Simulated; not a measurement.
# What is wrong with this input? (Ta2Si)

Someone meant to compute Ta2Si with PBE, plane waves and PAW and wrote this input.

```yaml
crystal:
  lattice:
    - [-3.0877629443, 3.0877629443, 2.5236412193]
    - [3.0877629443, -3.0877629443, 2.5236412193]
    - [3.0877629443, 3.0877629443, -2.5236412193]
  atoms:
    - { symbol: Ta, position: [0.66359321, 0.83640679, 0.5] }
    - { symbol: Ta, position: [0.83640679, 0.33640679, 0.17281358] }
    - { symbol: Ta, position: [0.33640679, 0.16359321, 0.5] }
    - { symbol: Ta, position: [0.16359321, 0.66359321, 0.82718642] }
    - { symbol: Si, position: [0.25, 0.25, 0.0] }
    - { symbol: Si, position: [0.75, 0.75, 0.0] }
basis:
  ecutwfc: 130
kpoints:
  mp_grid: { grid: [10, 10, 10] }
hamiltonian:
  xc: pbe
scf:
  occupations: { method: gaussian, width: 0.1 }
  max_iter: 80
output:
  forces: true
  stress: true
  eigenvalues: true
```

Command:

```bash
dft run input.yaml --threads 1 --pin off --max-ram 2560MiB --backend cpu --events-out ev --progress --plain --runs-dir out
```

Output, shortened (HF is the Harris–Foulkes energy, dr2 the density residual in eV):

```text
Warning: basis.ecutwfc = 130 eV is below the records' recommended 420 eV, and the density's cutoff is lower with it unless basis.ecutrho_ratio is high enough to keep the records' density cutoff: compare with a run at a higher cutoff
Pseudopotential: Ta, paw, valence charge 13, recommended cutoff 420 eV (normal)
Pseudopotential: Si, paw, valence charge 4, recommended cutoff 420 eV (normal)
Crystal: 6 atoms, lattice volume = 96.244 Å³
Basis set: ecut = 130 eV, 333 PW (Γ), exchange–correlation on 40×40×40 points (8 copies of the dense FFT grid, shifted against one another)
Bands: 36, of which v1, the nominal top of the filled ones, is band 30 counted from 1 (29 counted from 0)
Symmetry: 16 space group operations
Space group: I4/mcm (ITA 140), of the structure as read, at distance tolerance 4.6e-5 Å
k-points: 102 of 1000
Initial density: superposition of atomic densities, corrected by the library's trained network
SCF iter   1: HF=-40941.902578 eV  Δρ=1.45e-1  dr2=1.35e1
SCF iter   2: HF=-40936.661777 eV  Δρ=8.44e-2  dr2=4.37e0
SCF iter   3: HF=-40934.198943 eV  Δρ=6.75e-3  dr2=3.97e-2
SCF iter   4: HF=-40934.184624 eV  Δρ=5.09e-4  dr2=2.41e-4
SCF iter   5: HF=-40934.184576 eV  Δρ=9.81e-5  dr2=9.30e-6
SCF iter   6: HF=-40934.185986 eV  Δρ=2.54e-5  dr2=8.23e-7
SCF iter   7: F=-40934.185986 eV  HF=-40934.185986 eV  Δρ=3.72e-6  dr2=1.54e-8
SCF 1 converged in 7 iterations: F = -40934.185986 eV  dr2 = 1.54e-8
SCF converged after 7 iterations
Free energy (F): -40934.185986 eV
E sigma→0 (E₀):  -40934.174871 eV
Entropy (-TS):   -0.022230 eV (-3.705 meV/atom)
Fermi energy:    17.816446 eV
--- Forces (eV/Å), atoms counted from 1 ---
  atom   1  Ta     0.23659026    -0.23659026    -0.00000000
  atom   2  Ta     0.23659026     0.23659026     0.00000000
  atom   3  Ta    -0.23659026     0.23659026    -0.00000000
  atom   4  Ta    -0.23659026    -0.23659026     0.00000000
  atom   5  Si     0.00000000     0.00000000     0.00000000
  atom   6  Si     0.00000000    -0.00000000     0.00000000
--- Stress (GPa, compression-positive) ---
      -14.313909       0.000000      -0.000000
        0.000000     -14.313909      -0.000000
       -0.000000      -0.000000     -15.514282
  P = ⅓ Tr σ = -14.7140 GPa (-147.140 kbar)
```

Problem. The run converged, but its numbers aren't those of the intended crystal and state. Why?

Solution. The fault is a cutoff far under the potentials' need. The plane waves can't represent the pseudo-wavefunctions. The cure is the recommended cutoff.

The change to the input (which also takes the iteration limit of the reference run):

```diff
 basis:
-  ecutwfc: 130
+  ecutwfc: 420
 scf:
-  max_iter: 80
```

With the mended input the run converges and gives a pressure of 2.79 GPa, a largest force of 0.073 eV/Å. The faulty run's energy lay 11.63 eV per atom higher.

The mended run took 19 s on 1 thread of Intel(R) Xeon(R) Processor @ 2.70GHz, on a shared host, peak memory 0.54 GiB.